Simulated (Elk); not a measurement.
**Al2Os with the speed of light scaled**

```
CELL_PARAMETERS angstrom
-1.57766 1.57766 4.15127
1.57766 -1.57766 4.15127
1.57766 1.57766 -4.15127
ATOMIC_POSITIONS crystal
Al 0.33867 0.33867 0.00000
Al 0.66133 0.66133 0.00000
Os 0.00000 0.00000 0.00000
```

The cell is Materials Project entry mp-7188, used as a structure alone.

Computed with Elk 11.2.3 (with local patches); functional LDA, with spin–orbit coupling. Settings: a Γ-centred 14×14×14 k mesh, Fermi–Dirac smearing of 0.054 eV, R·Kmax = 7.5, lmax = 8, sphere radii Al 2.05, Os 2.61 bohr, no spin polarisation. Methods: all-electron APW+lo with Dirac cores.

Elk adds spin–orbit coupling in a second variation, which leaves splittings of heavy p states low (gaps of thallium halides came out 0.2 eV above those of Dirac's equation). The Elk basis is close to the shipped one, so empty levels can be off by a tenth of an eV or more.

The speed of light is multiplied by the factor in the first column at a fixed cell: 100 is the non-relativistic limit, and factors under 1 make relativity stronger than in nature. Core levels are depths below the Fermi level (valence top where gapped).

```
c/c0  gap (eV)  Os 4s (eV)  Os 4p splitting (eV)  sphere electrons − Z, Os
 0.8      0.60       707.4                145.04                    -1.063
   1         ?       623.8                 78.60                    -1.063
   5      0.00       522.8                  2.48                    -1.005
 100      0.00       519.4                  0.01                    -1.001
```

Question: What belongs in the row "1", column "gap (eV)"?

Answer: 0.27.

Question: One more run gave gap (eV) = 0.00, Os 4s (eV) = 560.5, Os 4p splitting (eV) = 30.31, sphere electrons − Z, Os = -1.036. By which factor was the speed of light scaled?

Answer: 1.5. The s level of the table deepens steadily as c falls, which places it among the rows.

Question: How does the Os 4p splitting scale with c?

Answer: From c/c0 = 0.8 to 5 it falls from 145.04 to 2.48 eV, a power of c^-2.22. First-order theory gives c^−2; the excess comes from higher orders in (Z/c)², which pull the p1/2 state in.

Timing: 5 timed runs behind this (inputs of 3 atoms) took 13 to 14 min of wall time each (median 13 min), on one thread of Arm Neoverse V1. Launch command: `OMP_NUM_THREADS=1 elk`. The hosts were shared with other jobs.
